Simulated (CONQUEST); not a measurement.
# TiPbO3: single point with PBE

TiPbO3:

```
Pb Ti O
1.0
     3.96905    0.00000    0.00000
     0.00000    3.96905    0.00000
     0.00000    0.00000    3.96905
Pb Ti O
1 1 3
Cartesian
  3.9502 3.9429 3.9394
  2.0428 1.9998 1.9689
  2.0002 2.0081 0.0168
  3.9286 1.9656 1.9743
  2.0060 3.9621 1.9671
```

The cell comes from a database or a generator and needn't be the stable form of this composition.

The cell isn't the ideal one: atoms moved at random, drawn with an rms of 0.05 Å.

| Property | Result |
| --- | --- |
| Program | CONQUEST 1.3 |
| Task | single point |
| Functional | PBE |
| Potentials or basis | PseudoDojo NC PBE, DZP, grid cutoff 150 Ha |
| k mesh | 7 × 7 × 7 |
| Occupations | fermi-dirac, width 0.05 eV |
| Spin | no spin polarisation |

```
Pressure               : 1.8 GPa
Largest force          : 0.503 eV/Å
Band gap on the k mesh : 1.81 eV, indirect (least direct gap 1.83 eV)
Mulliken charges       : Pb +1.18; Ti +1.30; O -0.83, -0.82 e
```

Forces in eV/Å, atoms in the order of the input:
```
Pb   0.129  0.084  0.054
Ti  -0.115 -0.066 -0.080
O   -0.256 -0.114 -0.298
O    0.472  0.065  0.159
O   -0.271  0.054  0.185
```

Stress tensor (GPa, compression positive):
```
 2.75  0.11  0.01
 0.11  1.24 -0.10
 0.01 -0.10  1.26
```

Levels at points of the mesh, in eV from the valence-band top:
| k point | band 18 | band 19 | band 20 | band 21 | band 22 | band 23 | band 24 | band 25 | band 26 | band 27 |
| --- | --- | --- | --- | --- | --- | --- | --- | --- | --- | --- |
| (0.00, 0.00, 0.00) | -1.24 | -1.17 | -0.83 | -0.78 | -0.77 | 1.81 | 1.90 | 1.91 | 3.93 | 4.01 |

Wall time 2.2 min on 1 thread of AMD EPYC 9R45 96-Core Processor (Zen 5) (shared host), peak memory 1.1 GiB.

Caveat: Mulliken charges move with the basis; spin-orbit coupling is left out, which as a rule narrows the gap of such compounds by several tenths of an eV; an odd mesh through Γ misses points on the zone boundary, where band edges often lie; the basis of atomic orbitals isn't converged, which shifts pressures, moduli and gaps.
